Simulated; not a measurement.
Runs of the program on KBr. It takes space group Fm-3m (No. 225, cubic). The conventional cell has a = 6.600 Å, b = 6.600 Å, c = 6.600 Å, α = 90.00°, β = 90.00°, γ = 90.00°. Br (site symmetry m-3m) has 6 K at 3.30 Å as nearest neighbours. K (site symmetry m-3m) has 6 Br at 3.30 Å as nearest neighbours.

```tsv
task	level	potentials or basis	cell	k mesh	cutoff (eV)	share of exact exchange	screening of exact exchange	basis error allowed	gap on the mesh (eV)	pressure (GPa)	relaxed volume (Å³/atom)
single point	HSE(alpha, omega)	all-electron PAW datasets made for the crystal	as given	4 × 4 × 4	220	0.15	0.2 1/A	-	5.14	(b)	-
relaxation of cell and atoms	revPBE	all-electron LAPW, scalar-relativistic	relaxed	7 × 7 × 7	-	-	-	0.001 eV/atom	4.40	0.0	40.92
single point	HSE(alpha, omega)	all-electron PAW datasets made for the crystal	as given	4 × 4 × 4	220	0.2	0.2 1/A	-	(c)	(a)	-
relaxation of cell and atoms	RPBE	all-electron LAPW, scalar-relativistic	relaxed	7 × 7 × 7	-	-	-	0.001 eV/atom	4.40	0.0	41.41
single point	HSE(alpha, omega)	all-electron PAW datasets made for the crystal	as given	4 × 4 × 4	220	0.05	0.2 1/A	-	4.67	0.7	-
```

Alike in all rows: no spin polarisation; smearing fermi-dirac 0.05 eV.

Task: Estimate the missing entries.

Result: (a) 0.5; (b) 0.6; (c) 5.38.

Caveats: an odd mesh through Γ misses points on the zone boundary, where band edges often lie (some runs); the volume moved by over 15 % (some runs).

A k mesh can miss the band edges, and the runs leave out spin-orbit coupling on Br.

The runs don't all hold the same shells in valence.

Wall times with 2 atoms in the input: RPBE cell relaxation, 11 s; revPBE cell relaxation, 11 s; HSE(alpha single point (3 runs), 15 to 18 s each. They ran on one thread of Arm Neoverse V1. Launch command: `dft run input.yaml --threads 1 --pin off --max-ram 3072MiB --backend cpu --events-out ev --progress --plain --runs-dir out`. Each time covers all that its run computed. The hosts were shared, and the program was a development build.
